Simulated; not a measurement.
## SCF log, LiCu$_{2}$P$_{2}$

We look at LiCu$_{2}$P$_{2}$: a measured crystal structure (space group I4/mmm), with 5 atoms per cell. Source: COD entry 2107157, which need not be the ambient phase.

These are results of DFT, PBE+U, PAW, plane waves, scalar-relativistic, not measurements.

The input:

```yaml
crystal:
  lattice:
    - [-1.9435, 1.9435, 4.775]
    - [1.9435, -1.9435, 4.775]
    - [1.9435, 1.9435, -4.775]
  atoms:
    - { symbol: P, position: [0.388, 0.388, 0.0] }
    - { symbol: P, position: [0.612, 0.612, 0.0] }
    - { symbol: Cu, position: [0.75, 0.25, 0.5] }
    - { symbol: Cu, position: [0.25, 0.75, 0.5] }
    - { symbol: Li, position: [0.0, 0.0, 0.0] }
hamiltonian:
  xc: pbe
  pseudopotentials: { kind: paw }
  hubbard: { sites: [{ species: Cu, l: d, u_eff: 4.0 }] }
basis:
  ecutwfc: 420
kpoints:
  mp_grid: { grid: [6, 6, 8] }
scf:
  occupations: { method: gaussian, width: 0.05 }
  lower_state_search: "off"
output:
  forces: true
  stress: true
magnetization:
  spin_polarized: true
```

What the program printed (shortened):

```
Warning: crystal.symmetry: narrowed to the stabiliser of the k-point mesh — unitary ops 16 → 4, anti-unitary 16 → 4; excluded 24 operations that carry a point of the 6×6×8 mesh (shift [0, 0, 0]) off the mesh (the run samples exactly the mesh kpoints.mp_grid names, as under crystal.symmetry.detect: false, and its converged state has the mesh's symmetry, not the crystal's; [...]
basis.fft_grid_basis auto: the FFT boxes are laid along the combinations [[1, 0, 1], [0, 1, 1], [0, 0, 1]] of the cell's own vectors, 3.887, 3.887 and 5.510 Å long. The dense box has 27×27×40 points. Along the cell's own vectors, as sized, it would have 40×40×40, 2.19 times as many. [...]
P: projections on atomic orbitals take those of the free atom [Ne] 3s2 3p3, of charge +0.00 (hamiltonian.pseudopotentials.projection_atoms); the dataset's partial waves leave at most 1.0e-7 of an orbital's norm unspanned inside its sphere
Cu: projections on atomic orbitals take those of the free atom [Ne] 3s2 3p6 3d10 4s1, of charge +0.00 (hamiltonian.pseudopotentials.projection_atoms); the dataset's partial waves leave at most 2.0e-6 of an orbital's norm unspanned inside its sphere
Li: projections on atomic orbitals take those of the free atom 1s2 2s1, of charge +0.00 (hamiltonian.pseudopotentials.projection_atoms); the dataset's partial waves leave at most 8.9e-11 of an orbital's norm unspanned inside its sphere
band count auto-derived: 32 (N_el = 51.0; filled up to band 26; 31 by the electrons, moments and atoms)
Pseudopotentials: kind: paw
Pseudopotential: P, paw, valence charge 5, recommended cutoff 420 eV (normal), P.paw
Pseudopotential: Cu, paw, valence charge 19, recommended cutoff 420 eV (normal), Cu.paw
Pseudopotential: Li, paw, valence charge 3, recommended cutoff 420 eV (normal), Li.paw
Functional definition: PBE
Crystal: 5 atoms, lattice volume = 72.144 Å³
Basis set: ecut = 420 eV, 1387 PW (Γ), FFT grids on a1+a3, a2+a3, a3, exchange–correlation on 54×54×80 points (8 copies of the dense FFT grid, shifted against one another)
Bands: 32, of which v1, the nominal top of the filled ones, is band 26 counted from 1 (25 counted from 0)
Symmetry: 4 space group operations
k-points: 89 of 288
Non-local potential: P, projectors of the file, l = 0: 2, l = 1: 2, l = 2: 2
Non-local potential: Cu, projectors of the file, l = 0: 3, l = 1: 2, l = 2: 3, l = 3: 1
Non-local potential: Li, projectors of the file, l = 0: 3, l = 1: 2, l = 2: 1
Initial density: superposition of atomic densities (chi_scale 0.1, normalization cell, long waves kept (reshape's long-wave potential 0.00 eV rms))
Initial wavefunctions: pseudopotential atomic-orbital guess
Functional: x = pbe(κ = 0.804, μ = 0.2195149727645171), c = pbe(β = 0.06672455060314922)
SCF iter   1: F=—  HF=-14967.916693 eV  |F-HF|=—  |Δ(HF+E_count)|=         —  Δρ=4.82e-2 (↑4.82e-2 ↓4.82e-2)  dr2=5.16e0  dr2_m=0.00e0  M=0.000 μB ∫|m|=0.000 μB  β_m=0.30  ethr=3.10e-3  ⟨swp⟩=6.8  Hψ=12629  notcnv=0  defer=1
preconditioner: auto → Kerker (q_TF=auto, 2.575 Å⁻¹)  [metal: Δε(μ)=0.016 eV  Ē_g=8.759 eV  σ=0.050 eV  W_gap=0.18  n_scr=22 (ndim 8)  ℏωp=25.1 eV  f_vac=0.000  D(μ)=1.01/eV (n_scr^D=2)]
spin=Collinear: Kerker preconditioning applied to the charge; magnetization (m = ρ↑ − ρ↓) channel mixes plain (no charge-response kernel on spin).
SCF iter   2: F=—  HF=-14966.246357 eV  |F-HF|=—  |Δ(HF+E_count)|=    1.67e0  Δρ=2.50e-2 (↑2.04e-2 ↓2.50e-2)  dr2=4.22e-1  dr2_m=2.39e-1  M=1.397 μB ∫|m|=1.397 μB  ethr=3.10e-3  ⟨swp⟩=2.2  Hψ=5265  notcnv=0  defer=157
Mixer restart at iter 2: flushing history
SCF iter   3: F=—  HF=-14967.208371 eV  |F-HF|=—  |Δ(HF+E_count)|=         —  Δρ=2.17e-2 (↑2.17e-2 ↓1.94e-2)  dr2=3.26e-1  dr2_m=1.82e-1  M=0.178 μB ∫|m|=0.198 μB  β_m=0.30  ethr=8.27e-4  ⟨swp⟩=3.9  Hψ=11260  notcnv=0  defer=267
SCF iter   4: F=—  HF=-14967.177206 eV  |F-HF|=—  |Δ(HF+E_count)|=   3.12e-2  Δρ=2.00e-2 (↑2.00e-2 ↓1.27e-2)  dr2=3.49e-1  dr2_m=9.81e-2  M=0.132 μB ∫|m|=0.150 μB  β_m=0.62  ethr=6.39e-4  ⟨swp⟩=3.0  Hψ=9408  notcnv=0  defer=293
SCF iter   5: F=—  HF=-14967.240760 eV  |F-HF|=—  |Δ(HF+E_count)|=   6.36e-2  Δρ=1.75e-2 (↑1.37e-2 ↓1.75e-2)  dr2=3.17e-1  dr2_m=5.00e-3  M=0.040 μB ∫|m|=0.053 μB  β_m=0.48  ethr=6.39e-4  ⟨swp⟩=2.5  Hψ=9155  notcnv=0  defer=293
Mixer restart at iter 5: flushing history
SCF iter   6: F=—  HF=-14967.136224 eV  |F-HF|=—  |Δ(HF+E_count)|=         —  Δρ=2.77e-3 (↑2.77e-3 ↓2.77e-3)  dr2=8.70e-3  dr2_m=0.00e0  M=0.000 μB ∫|m|=0.000 μB  β_m=0.48  ethr=6.21e-4  ⟨swp⟩=6.0  Hψ=8853  notcnv=0  defer=133
SCF iter   7: F=—  HF=-14967.141742 eV  |F-HF|=—  |Δ(HF+E_count)|=   5.52e-3  Δρ=1.32e-3 (↑1.32e-3 ↓1.32e-3)  dr2=2.44e-3  dr2_m=0.00e0  M=0.000 μB ∫|m|=0.000 μB  β_m=0.74  ethr=1.71e-5  ⟨swp⟩=2.0  Hψ=5135  notcnv=0  defer=145
SCF iter   8: F=—  HF=-14967.147136 eV  |F-HF|=—  |Δ(HF+E_count)|=   5.39e-3  Δρ=2.66e-3 (↑2.66e-3 ↓2.66e-3)  dr2=1.27e-2  dr2_m=0.00e0  M=0.000 μB ∫|m|=0.000 μB  β_m=0.29  ethr=4.78e-6  ⟨swp⟩=2.0  Hψ=5371  notcnv=0  defer=145  recentre
SCF iter   9: F=—  HF=-14967.144006 eV  |F-HF|=—  |Δ(HF+E_count)|=   3.13e-3  Δρ=6.00e-4 (↑6.00e-4 ↓6.00e-4)  dr2=7.29e-4  dr2_m=0.00e0  M=0.000 μB ∫|m|=0.000 μB  β_m=0.60  ethr=4.78e-6  ⟨swp⟩=2.0  Hψ=5371  notcnv=0  defer=145
SCF iter  10: F=—  HF=-14967.144185 eV  |F-HF|=—  |Δ(HF+E_count)|=   1.79e-4  Δρ=1.29e-4 (↑1.29e-4 ↓1.29e-4)  dr2=6.99e-5  dr2_m=0.00e0  M=0.000 μB ∫|m|=0.000 μB  β_m=0.80  ethr=1.43e-6  ⟨swp⟩=2.5  Hψ=3704  notcnv=0  defer=145
SCF iter  11: F=—  HF=-14967.144204 eV  |F-HF|=—  |Δ(HF+E_count)|=   1.98e-5  Δρ=5.94e-5 (↑5.94e-5 ↓5.94e-5)  dr2=1.87e-5  dr2_m=0.00e0  M=0.000 μB ∫|m|=0.000 μB  β_m=0.90  ethr=1.37e-7  ⟨swp⟩=1.3  Hψ=2735  notcnv=0  defer=145
SCF iter  12: F=—  HF=-14967.144207 eV  |F-HF|=—  |Δ(HF+E_count)|=   2.29e-6  Δρ=2.74e-5 (↑2.74e-5 ↓2.74e-5)  dr2=2.79e-6  dr2_m=0.00e0  M=0.000 μB ∫|m|=0.000 μB  β_m=0.95  ethr=3.66e-8  ⟨swp⟩=2.0  Hψ=4161  notcnv=0  defer=145
iter 13 met the thresholds in force, and the SCF goes on: an eigenvalue changes by 0.83 meV, over its tolerance of 0.50 meV (output.eigenvalues, Limitations)
SCF iter  13: F=-14967.144206 eV  HF=-14967.144206 eV  |F-HF|=7.23e-9  |Δ(HF+E_count)|=   5.93e-7  Δρ=5.44e-6 (↑5.44e-6 ↓5.44e-6)  dr2=8.49e-8  dr2_m=0.00e0  M=0.000 μB ∫|m|=0.000 μB  β_m=0.97  ethr=1.96e-10  ⟨swp⟩=3.8  Hψ=10951  notcnv=0
SCF iter  14: F=-14967.144206 eV  HF=-14967.144206 eV  |F-HF|=2.71e-9  |Δ(HF+E_count)|=   7.02e-9  Δρ=1.27e-6 (↑1.27e-6 ↓1.27e-6)  dr2=4.80e-9  dr2_m=0.00e0  M=0.000 μB ∫|m|=0.000 μB  ethr=1.67e-10  ⟨swp⟩=2.3  Hψ=8455  notcnv=0
the last iteration of the SCF fills more bands at one k-point than at another: 24 at σ=↑ k=40 and 26 at σ=↑ k=0; 24 at σ=↓ k=40 and 26 at σ=↓ k=0 (a band counts as filled where it holds over half of its capacity, the bands of one level by their mean; [...]
SCF 1 converged in 14 iterations: F = -14967.144206 eV  dr2 = 4.80e-9
  greatest PAW one-centre occupation: 1.000 electrons in one spin orbital (limit 2), on the Cu atom at site 3 (counted from 0), in its partial waves of l = 0
SCF converged after 14 iterations
an eigenvalue changed by more than its tolerance at an iteration that met the thresholds in force, so the SCF went on 1 time: the last check found none over its tolerance
Magnetization: 0.0000 μB (25.5000 up, 25.5000 down)
Absolute magnetization: 0.0000 μB (∫|ρ↑−ρ↓|)
Spin contamination: 0.0000 ħ² per cell (⟨S²⟩ above its minimum at these occupations)
Per-site moments (μB) at R_I (Å): [(0.0, 0.8824), (0.0, 0.8824), (0.0, 0.9686), (0.0, 0.9686), (0.0, 1.2165)]
Free energy (F): -14967.144206 eV
Harris-Foulkes:  -14967.144206 eV  (|F-HF|=2.71e-9)
Internal energy: -14967.143021 eV  (E = F + TS)
E sigma→0 (E₀):  -14967.143613 eV
Entropy (-TS):   -0.001185 eV (-0.237 meV/atom)
Fermi energy:    10.129133 eV
--- Per-component energies (eV) ---
  E_band       = -1035.180851
  E_kinetic    = 766.080949
  E_local      = -11978.432930  (includes V_loc(G=0)·N_el)
  E_nonlocal   = 823.370367
  E_hartree    = 5352.976362
  E_xc         = -314.048098
  E_vxc        = -368.207408  (∫ρ·V_xc dr)
  E_hubbard    = 0.812606  (on-site DFT+U / exact-exchange correction)
  E_vhub       = -37.543349  (the Hubbard potential's part of the band-sum identity)
  E_paw        = -4493.496067  (= ΣΔE_a)
  E_vpaw       = -946.404595  (= ΣTr[D̂ρ^β])
  E_aug_tail   = 0.000663  (compensation charges beyond the density's cutoff)
  E_ewald      = -5124.406872
  E_smearing   = -0.001185  (= −TS)
  E_closure    = 0.000000  (closes the sum)
  Σ components = -14967.144206   (vs F -14967.144206, Δ=0.00e0)
--- Forces (eV/Å), atoms counted from 1 ---
  atom   1  P     -0.00044921    -0.00044921     0.16158659
  atom   2  P      0.00044921     0.00044921    -0.16158659
  atom   3  Cu     0.01299744    -0.01299744     0.00000000
  atom   4  Cu    -0.01299744     0.01299744     0.00000000
  atom   5  Li    -0.00000000    -0.00000000     0.00000000
  max |Σ_I F_I| component: 3.94e-31 eV/Å
--- Stress (GPa, compression-positive) ---
        1.470067      -0.007590      -0.089491
       -0.007590       1.470067      -0.089491
       -0.089491      -0.089491       1.471400
  P = ⅓ Tr σ = 1.4705 GPa (14.705 kbar)
```

A static U favours moments and orbital order; the result depends on U and need not be the measured state. The mesh has less symmetry than the lattice, which lowers the symmetry of the run.

The run took 29 s on 2 threads of Arm Neoverse N1, with other jobs on the host, peak memory 0.74 GiB.
